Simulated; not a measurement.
# CsAu: the effect of functional

The system is CsAu.

```
Au Cs
1.0
     4.22942    0.00000    0.00000
     0.00000    4.22942    0.00000
     0.00000    0.00000    4.22942
Au Cs
1 1
Direct
  0.00000 0.00000 0.00000
  0.50000 0.50000 0.50000
```

The cell isn't the ideal one: volume scaled by 0.98.

Alike in all runs:

- Program: an electronic-structure code
- Task: single point
- Potentials or basis: built-in PAW
- k mesh: 6 × 6 × 6
- Occupations: fermi-dirac, width 0.05 eV
- Spin: no spin polarisation

```csv
functional,cutoff,gap on the mesh (eV),pressure (GPa)
LDA,420 eV (not typed: the program's choice for these potentials),0.86,-2.0
PBEsol,420 eV (not typed: the program's choice for these potentials),0.86,-0.6
r2SCAN,500 eV (not typed: the program's choice for these potentials),?,?
```

Q: What does the run with functional r2SCAN give?

A: gap on the mesh 1.28 eV; pressure 0.5 GPa.

Caveats: spin-orbit coupling is left out, which moves the levels of the heavy elements; the PAW data sets come from PBE, with cores solved anew for the run's functional, which leaves a small shift of forces and pressure.

A k mesh can miss the band edges.

Runs at the PBE level aren't shown here.

Wall times with 2 atoms in the input: LDA single point, 0.97 s; PBEsol single point, 1.3 s; r2SCAN single point, 3.7 s. They ran on 2 threads of Arm Neoverse V1. Each time covers all that its run computed. The hosts were shared, so the times are rough. The program was a development build.
